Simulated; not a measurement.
Crystal: NbRu.

```
Ru Nb
1.0
     2.32893   -1.63712    0.00000
     2.32893    1.63712    0.00000
    -0.01449    0.00000    4.23709
Ru Nb
1 1
Direct
  0.50000 0.50000 0.50000
  0.00000 0.00000 0.00000
```

The cell comes from a database or a generator and needn't be the stable form of this composition.

Base run:

- Program: an electronic-structure code
- Functional: PBEsol
- Potentials or basis: all-electron LAPW, scalar-relativistic
- Cutoff: 263 eV
- Density cutoff: 1053 eV
- Basis error allowed: 0.001 eV/atom
- k mesh: 10 × 10 × 6
- Occupations: fermi-dirac, width 0.05 eV
- Spin: no spin polarisation

Its results: pressure -10.2 GPa.

Task: The run is repeated on the same cell with these changes: functional from PBEsol to r2SCAN. What comes out?

Result: Pressure -6.0 GPa.

Not every run made on this cell is shown here.

Wall time of the runs with 2 atoms in the input: PBEsol single point, 43 s on one thread of AMD EPYC 7R43 (Zen 3); r2SCAN band structure, 80 s on one thread of Arm Neoverse V1. This isn't a like-for-like benchmark. The hosts were shared, and the program was a development build.
